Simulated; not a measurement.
Input and command of a calculation (plane waves; scalar-relativistic PAW potentials unless the input names others):

```yaml
crystal:
  lattice:
    - [-2.8963446075, 2.8963446075, 4.5545655771]
    - [2.8963446075, -2.8963446075, 4.5545655771]
    - [2.8963446075, 2.8963446075, -4.5545655771]
  atoms:
    - { symbol: Ge, position: [0.0, 0.0, 0.0] }
    - { symbol: Ge, position: [0.75, 0.25, 0.5] }
    - { symbol: S, position: [0.375, 0.3488863062, 0.4738863062] }
    - { symbol: S, position: [0.6511136938, 0.125, 0.0261136938] }
    - { symbol: S, position: [0.875, 0.9011136938, 0.5261136938] }
    - { symbol: S, position: [0.0988863062, 0.625, 0.9738863062] }
basis:
  ecutwfc: 500
  ecutrho_ratio: 6
kpoints:
  mp_grid: { grid: [8, 8, 8] }
hamiltonian:
  xc: r2scan
scf:
  occupations: { method: gaussian, width: 0.02 }
output:
  forces: true
  eigenvalues: true
  stress: true
```

```bash
dft run input.yaml --threads 1 --pin off --max-ram 2560MiB --backend cpu --events-out ev --progress --plain --runs-dir out
```

Abridged log:
```
Basis set: ecut = 500 eV, 3881 PW (Γ), exchange–correlation on 240×240×240 points (64 copies of the dense FFT grid, shifted against one another)
Bands: 32, of which v1, the nominal top of the filled ones, is band 26 counted from 1 (25 counted from 0)
Symmetry: 8 space group operations
k-points: 59 of 512 (time reversal used)
SCF iter   1: F=—  HF=-12231.385486 eV  |F-HF|=—  |Δ(HF+E_count)|=         —  Δρ=5.49e-3  dr2=2.77e-2  dr2_τ=4.52e-2  ethr=1.77e-3  ⟨swp⟩=7.1  Hψ=8746  notcnv=0
SCF iter   2: F=—  HF=-12231.404943 eV  |F-HF|=—  |Δ(HF+E_count)|=   1.95e-2  Δρ=2.63e-3  dr2=9.41e-3  dr2_τ=1.85e-4  ethr=5.34e-5  ⟨swp⟩=2.8  Hψ=4245  notcnv=0  defer=91
SCF iter   3: F=—  HF=-12231.402880 eV  |F-HF|=—  |Δ(HF+E_count)|=   2.06e-3  Δρ=1.18e-3  dr2=1.72e-3  dr2_τ=1.49e-5  ethr=1.81e-5  ⟨swp⟩=3.0  Hψ=2962  notcnv=0  defer=32
automatic band count: iteration 3 solves 31 bands in place of 32: the levels show a gap, and the empty bands left out lie too high to hold charge; the band table lists the bands solved (type scf.n_extra_bands for more)
SCF iter   4: F=—  HF=-12231.402619 eV  |F-HF|=—  |Δ(HF+E_count)|=   2.61e-4  Δρ=1.32e-4  dr2=2.67e-5  dr2_τ=1.21e-6  ethr=3.30e-6  ⟨swp⟩=3.0  Hψ=3331  notcnv=0  defer=32
SCF iter   5: F=—  HF=-12231.402686 eV  |F-HF|=—  |Δ(HF+E_count)|=   6.74e-5  Δρ=4.35e-5  dr2=5.17e-6  dr2_τ=1.70e-7  ethr=5.14e-8  ⟨swp⟩=2.0  Hψ=2492  notcnv=0  defer=32
SCF iter   6: F=—  HF=-12231.402689 eV  |F-HF|=—  |Δ(HF+E_count)|=   2.91e-6  Δρ=9.38e-6  dr2=1.66e-7  dr2_τ=9.86e-9  ethr=9.94e-9  ⟨swp⟩=2.0  Hψ=2503  notcnv=0  defer=32
SCF iter   7: F=-12231.402689 eV  HF=-12231.402689 eV  |F-HF|=1.51e-9  |Δ(HF+E_count)|=   1.57e-7  Δρ=1.99e-6  dr2=7.34e-9  dr2_τ=1.49e-10  ethr=1.92e-10  ⟨swp⟩=7.8  Hψ=7326  notcnv=0
SCF 1 converged in 7 iterations: F = -12231.402689 eV  dr2 = 7.34e-9
SCF converged after 7 iterations
Free energy (F): -12231.402689 eV
Harris-Foulkes:  -12231.402689 eV  (|F-HF|=1.51e-9)
Internal energy: -12231.402689 eV  (E = F + TS)
E sigma→0 (E₀):  -12231.402689 eV
Fermi energy:    4.555394 eV
--- Forces (eV/Å), atoms counted from 1 ---
  atom   1  Ge     0.00000000     0.00000000     0.00000000
  atom   2  Ge     0.00000000     0.00000000     0.00000000
  atom   3  S     -0.28386719     0.00000000     0.00000000
  atom   4  S      0.00000000     0.28386719     0.00000000
  atom   5  S      0.28386719     0.00000000     0.00000000
  atom   6  S      0.00000000    -0.28386719     0.00000000
--- Stress (GPa, compression-positive) ---
       -2.439179       0.000000       0.000000
        0.000000      -2.439179       0.000000
        0.000000       0.000000      -1.997891
  P = ⅓ Tr σ = -2.2921 GPa (-22.921 kbar)
```

Apart from outputs and empty bands, the input differs from a reference run on usual settings in kpoints.mp_grid.grid: [6, 6, 6] → [8, 8, 8]; basis.ecutrho_ratio: not typed → 6. The reference, at the same geometry (not necessarily relaxed), gave pressure -2.29 GPa, largest force 0.284 eV/Å, gap on the mesh 2.93 eV. This run converged in 7 SCF iterations (reference: 7) with an energy at zero smearing within 0.01 meV/atom of the reference's, pressure -2.29 GPa, largest force 0.284 eV/Å, gap on the mesh 2.93 eV.

It took 54 s on 1 thread of Arm Neoverse V1, on a shared host, peak memory 1.4 GiB.